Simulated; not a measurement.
Orbital-resolved density of states of InBi

```xyz
4
Lattice="4.8588 0.0000 0.0000 0.0000 4.8588 0.0000 0.0000 0.0000 5.1754" Properties=species:S:1:pos:R:3 pbc="T T T"
In    0.0000    2.4294    2.6129
In    2.4294    0.0000    2.5626
Bi    2.4294    2.4294    0.0000
Bi    0.0000    0.0000    0.0000
```

Atom numbers follow the list: In1, In2, Bi3, Bi4.

Structure from Materials Project entry mp-569765 (possibly hypothetical), not relaxed further.

No spin–orbit coupling, which matters for the heavy atoms here.

Method: DFT, PBE, all-electron LAPW, scalar-relativistic.

The runs use a Γ-centred 9×9×8 k mesh, Fermi–Dirac smearing of 0.08 eV, basis error target 1 meV/atom, no spin polarisation.

States per eV for one atom of each kind, in 0.4 eV bins named by their centres, from the Fermi level, projected on a minimal set of Löwdin-orthogonalised atomic shells; orbitals are real harmonics on the Cartesian axes, equal curves share a column, and empty bins are left out, as is all above 6.3 eV, near the top of the computed bands.

In1 5p:

```
# E all pz px=py
-12.3 0.01 0.01 0.00
-11.9 0.12 0.08 0.02
-11.5 0.12 0.07 0.02
-11.1 0.12 0.06 0.03
-10.7 0.10 0.02 0.04
-10.3 0.07 0.02 0.03
-9.9 0.03 0.00 0.01
-9.5 0.01 0.00 0.00
-7.1 0.01 0.00 0.01
-6.7 0.03 0.00 0.02
-6.3 0.06 0.00 0.03
-5.9 0.08 0.01 0.04
-5.5 0.11 0.01 0.05
-5.1 0.15 0.01 0.07
-4.7 0.11 0.01 0.05
-4.3 0.08 0.01 0.04
-3.9 0.10 0.04 0.03
-3.5 0.15 0.06 0.05
-3.1 0.23 0.09 0.07
-2.7 0.38 0.17 0.11
-2.3 0.44 0.18 0.13
-1.9 0.35 0.11 0.12
-1.5 0.21 0.08 0.07
-1.1 0.27 0.10 0.09
-0.7 0.23 0.07 0.08
-0.3 0.18 0.04 0.07
0.1 0.22 0.04 0.09
0.5 0.26 0.05 0.10
0.9 0.35 0.07 0.14
1.3 0.49 0.12 0.19
1.7 0.67 0.19 0.24
2.1 0.71 0.26 0.23
2.5 0.70 0.25 0.22
2.9 0.81 0.40 0.20
3.3 0.69 0.33 0.18
3.7 0.72 0.33 0.20
4.1 0.59 0.24 0.17
4.5 0.60 0.28 0.16
4.9 0.66 0.32 0.17
5.3 0.51 0.19 0.16
5.7 0.48 0.11 0.18
6.1 0.52 0.12 0.20
```

Bi3 6p:

```
# E all pz px=py
-11.9 0.02 0.00 0.01
-11.5 0.04 0.00 0.02
-11.1 0.06 0.00 0.03
-10.7 0.04 0.00 0.02
-10.3 0.05 0.00 0.02
-9.9 0.03 0.00 0.02
-9.5 0.01 0.00 0.01
-7.5 0.01 0.01 0.00
-7.1 0.05 0.05 0.00
-6.7 0.07 0.07 0.00
-6.3 0.08 0.08 0.00
-5.9 0.15 0.09 0.03
-5.5 0.31 0.09 0.11
-5.1 0.27 0.07 0.10
-4.7 0.18 0.03 0.08
-4.3 0.15 0.02 0.07
-3.9 0.20 0.02 0.09
-3.5 0.29 0.06 0.12
-3.1 0.43 0.12 0.15
-2.7 0.77 0.24 0.26
-2.3 0.84 0.28 0.28
-1.9 0.67 0.20 0.23
-1.5 0.42 0.14 0.14
-1.1 0.69 0.28 0.21
-0.7 0.72 0.35 0.18
-0.3 0.67 0.29 0.19
0.1 0.60 0.27 0.17
0.5 0.57 0.21 0.18
0.9 0.50 0.14 0.18
1.3 0.53 0.13 0.20
1.7 0.56 0.15 0.21
2.1 0.65 0.16 0.25
2.5 0.68 0.16 0.26
2.9 0.61 0.16 0.22
3.3 0.54 0.17 0.19
3.7 0.54 0.17 0.19
4.1 0.35 0.13 0.11
4.5 0.23 0.10 0.07
4.9 0.24 0.11 0.07
5.3 0.17 0.09 0.04
5.7 0.14 0.07 0.03
6.1 0.15 0.07 0.04
```

In1 5s:

```
# E all
-12.3 0.01
-11.9 0.03
-11.5 0.02
-11.1 0.02
-10.7 0.01
-7.5 0.02
-7.1 0.09
-6.7 0.13
-6.3 0.17
-5.9 0.29
-5.5 0.56
-5.1 0.59
-4.7 0.32
-4.3 0.18
-3.9 0.12
-3.5 0.09
-3.1 0.07
-2.7 0.10
-2.3 0.14
-1.9 0.21
-1.5 0.19
-1.1 0.24
-0.7 0.19
-0.3 0.15
0.1 0.12
0.5 0.11
0.9 0.09
1.3 0.06
1.7 0.08
2.1 0.08
2.5 0.06
2.9 0.06
3.3 0.06
3.7 0.06
4.1 0.05
4.5 0.04
4.9 0.03
5.3 0.02
5.7 0.02
6.1 0.03
```

Bi3 6s:

```
# E all
-12.3 0.07
-11.9 0.38
-11.5 0.45
-11.1 0.63
-10.7 0.71
-10.3 0.83
-9.9 0.47
-9.5 0.36
-9.1 0.14
-6.7 0.01
-6.3 0.01
-5.9 0.03
-5.5 0.07
-5.1 0.09
-4.7 0.04
-4.3 0.02
-3.9 0.01
-3.5 0.01
-3.1 0.02
-2.7 0.04
-2.3 0.05
-1.9 0.05
-1.5 0.04
-1.1 0.04
-0.7 0.03
-0.3 0.03
0.1 0.03
0.5 0.03
0.9 0.03
1.3 0.03
1.7 0.03
2.1 0.03
2.5 0.02
2.9 0.02
3.3 0.02
3.7 0.02
4.1 0.02
4.5 0.01
4.9 0.01
5.3 0.01
6.1 0.01
```

Cost: the run behind this (4 atoms in its input) took 2 min of wall time on one thread (processor not recorded). The program was a development build.
